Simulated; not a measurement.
Runs of the program on Sb2Os. It takes space group Pnnm (No. 58, orthorhombic). The conventional cell has a = 5.938 Å, b = 6.696 Å, c = 3.204 Å, α = 90.00°, β = 90.00°, γ = 90.00°. Os (site symmetry 2/m) is surrounded by 6 Sb at 2.63 to 2.66 Å. Sb (site symmetry m) is surrounded by 3 Os at 2.63 to 2.66 Å and 1 Sb at 2.86 Å.

```csv
task,level,potentials or basis,cell,k mesh,cutoff (eV),smearing,driver,conventional,atoms under strain,gap on the mesh (eV),pressure (GPa),largest force (eV/Å)
single point,r2SCAN,built-in PAW,"atoms moved at random, drawn with an rms of 0.02 Å",4 × 3 × 6,500,fermi-dirac 0.1 eV,-,-,-,0.81,2.9,0.43
single point,r2SCAN,built-in PAW,"atoms moved at random, drawn with an rms of 0.02 Å",4 × 3 × 6,500,fermi-dirac 0.1 eV,calculator,-,-,-,2.9,0.43
single point,r2SCAN,built-in PAW earlier set,as given,5 × 4 × 8,720,fixed,calculator,-,-,0.65,(a),0.04
elastic constants,SVWN5,built-in PAW,as given,3 × 3 × 5,420,fixed,chain,yes,relaxed,(b),-2.4,-
```

Alike in all rows: no spin polarisation.

Problem. Estimate the missing entries.

Solution. (a) 2.8; (b) 0.52.

Caveats: odd divisions of the mesh miss points on the zone boundary, where band edges often lie, so the gap on the mesh can be too wide (some runs); spin-orbit coupling is left out, which moves the levels of the heavy elements (some runs); the PAW data sets were made with another functional, which shifts forces and pressure a little (some runs); the PAW data sets come from PBE, with cores solved anew for the run's functional, which leaves a small shift of forces and pressure (some runs).

A k mesh can miss the band edges, and the runs leave out spin-orbit coupling on Os, Sb.

The runs don't all hold the same shells in valence.

Wall-clock times with 6 atoms in the input: r2SCAN single point (3 runs), 32 to 51 s each; SVWN5 elastic-constant run, 2.2 min. They ran on 2 threads of Arm Neoverse V1. The times give a sense of scale, and aren't a controlled comparison. The hosts were shared, and the program was a development build.
